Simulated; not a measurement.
## LaSF

Method: r²SCAN, scalar-relativistic; no spin polarisation; PAW, 500 eV, Γ-centred 6×6×4 mesh, 0.05 eV Gaussian smearing; PAW files: the program's generated set soft_2.

```
La S F
1.0
     4.05380    0.00000    0.00000
     0.00000    4.05380    0.00000
     0.00000    0.00000    6.97372
La S F
2 2 2
Cartesian
  2.0269 0.0000 1.6035
  0.0000 2.0269 5.3702
  2.0269 0.0000 4.5440
  0.0000 2.0269 2.4297
  0.0000 0.0000 0.0000
  2.0269 2.0269 0.0000
```

The chain of runs began from a cell as deposited in COD, expanded in volume.

Elastic constants come from the stress of slightly strained cells with relaxed atoms, in GPa, Voigt order xx, yy, zz, yz, xz, xy in the Cartesian frame of the vectors above.

Q: Give the elastic tensor.

A: 
```
163  67  73   0   0   0
 67 163  73   0   0   0
 73  73 139   0   0   0
  0   0   0  49   0   0
  0   0   0   0  49   0
  0   0   0   0   0  55
```

Q: Is the crystal mechanically stable, and what are its polycrystalline moduli?

A: Stable against homogeneous strain: the smallest eigenvalue of the tensor is 49 GPa. Hill averages: K = 99 GPa, G = 47 GPa, E = 122 GPa, ν = 0.29.

The equation of state, an independent route, gives B0 = 99 GPa; its match is the Reuss value, 99 GPa, which holds for uniform pressure.

It ran for 3.6 min on 4 threads of Arm Neoverse V1 (shared host), peak memory 0.8 GiB.

 Scalar-relativistic only: spin–orbit splittings of the heavy atoms' levels are missing.
